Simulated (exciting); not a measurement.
Equation of state of LaS under PBEsol

It takes space group Fm-3m (No. 225, cubic). The conventional cell has a = 5.854 Å, b = 5.854 Å, c = 5.854 Å, α = 90.00°, β = 90.00°, γ = 90.00°. La (site symmetry m-3m) has 6 S at 2.93 Å as nearest neighbours. S (site symmetry m-3m) has 6 La at 2.93 Å as nearest neighbours.

The cell was scaled at fixed shape and fractions and run with exciting, all-electron LAPW+lo, shipped species files, valence relativity iora*; PBEsol, k mesh 8 × 8 × 8 on the cell of 2 atoms, fermi-dirac occupations of 0.05 eV, no spin polarisation, no spin-orbit coupling. Energies are those that the program minimises, any entropy of the smearing included. For a metal such a mesh isn't converged to the digits shown.

```tsv
V (Å³/atom)	energy over the lowest row (meV/atom)
23.5720	10.44
24.0735	2.07
24.5750	0.00
25.0766	3.65
25.5781	?
26.0796	25.61
26.5812	42.71
```

Fit the third-order Birch-Murnaghan form, give V0, B0 and B′, and predict the energy left open.

With y = (V0/V)^(2/3), E = E0 + (9 V0 B0/16) [(y - 1)³ B′ + (y - 1)² (6 - 4y)]. Least squares through the rows shown give V0 = 24.4929 Å³/atom, E0 = -0.06 meV, B0 = 90.33 GPa (1 eV/Å³ = 160.218 GPa) and B′ = 4.85, with a largest miss of 0.04 meV. At V = 25.5781 the form with these constants gives 12.40 meV; the run gave 12.29 meV an atom. Measured volume: 25.05 Å³/atom (arxiv:cond-mat/0701778), so the fit lies -2.2 % from it. The runs are for a static lattice.
